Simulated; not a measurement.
# NbRu under changes of volume

One of the cells (16.139 Å³/atom); the others are scaled copies at fixed shape and fractional positions:

```xyz
2
Lattice="3.1840 0.0000 0.0000 0.0000 3.1840 0.0000 0.0000 0.0000 3.1840" Properties=species:S:1:pos:R:3 pbc="T T T"
Ru    1.5920    1.5920    1.5920
Nb    0.0000    0.0000    0.0000
```

| Quantity | Value |
| --- | --- |
| Program | unnamed code |
| Functional | LDA |
| Potentials or basis | all-electron LAPW, scalar-relativistic |
| Cutoff | 247 eV (chosen from the basis error) |
| Basis error allowed | 0.001 eV/atom |
| k mesh | 8 × 8 × 8 |
| Occupations | fermi-dirac, width 0.05 eV |
| Spin | no spin polarisation |

```csv
volume (Å³/atom),energy over the lowest point (meV/atom),pressure (GPa)
15.171,0.00,0.3
15.494,5.16,-5.1
15.817,20.53,-9.9
16.139,45.00,-14.1
16.462,77.60,-18.0
16.785,117.47,-21.4
17.108,?,?
```

Task: What does the run at 17.108 Å³/atom give?

Result: Energy over the lowest point 163.83 meV/atom; pressure -24.4 GPa.

Worked out: A Birch-Murnaghan fit of order 3 (a polynomial in V^(-2/3)) to the other rows has its minimum at 15.18 Å³/atom with B0 = V·E''(V) = 267 GPa and B' = 4.5. It gives 163.77 meV/atom at 17.108 Å³/atom, against the run's 163.83, and -dE/dV = -24.4 GPa, against -24.4.

Energies are extrapolated to zero smearing.

Time and hardware: 7 timed runs behind this (LDA single point; inputs of 2 atoms) took 27 to 30 s of wall time each (median 29 s), on one thread of Intel Xeon at 2.5 GHz (Skylake/Cascade Lake). Launch command: `dft run input.yaml --threads 1 --pin off --max-ram 3072MiB --backend cpu --events-out ev --progress --plain --runs-dir out`. The hosts were shared, so the times are rough. The program was a development build.
